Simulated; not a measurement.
## AlCu$_{3}$ under pressure

Level of theory: DFT PBEsol, scalar-relativistic, plane waves, PAW. Settings: 420 eV plane-wave cutoff, Γ-centred 12×12×12 mesh, Fermi-Dirac smearing of 0.15 eV. No spin polarisation. Phonons by linear response, acoustic sum rule imposed.

The cell, relaxed at this level:
```xyz
4
Lattice="0.0000 2.8841 2.8841 2.8841 0.0000 2.8841 2.8841 2.8841 0.0000" Properties=species:S:1:pos:R:3 pbc="T T T"
Al    0.0000    0.0000    0.0000
Cu    2.8841    2.8841    2.8841
Cu    1.4420    1.4420    1.4420
Cu    4.3261    4.3261    4.3261
```

In a metal, frequencies and elastic constants depend on the k mesh and the smearing, soft modes and shear constants most.

Optical modes at Γ (cm⁻¹) at zero pressure: 162, 194, 298.

Under hydrostatic pressure the same modes lie at 185, 221, 330 cm⁻¹. What is the pressure, and how much has the cell shrunk?

Answers

10 GPa; the volume is 5.6 % smaller.

Timing: of two timed runs behind this (PBEsol phonon), the shorter took 61 s of wall time and the longer 3.6 min, on one thread of AMD EPYC 7R43 (Zen 3) or Intel Xeon 6975P-C (Granite Rapids). The hosts were shared, so the times are rough. The program was a development build.
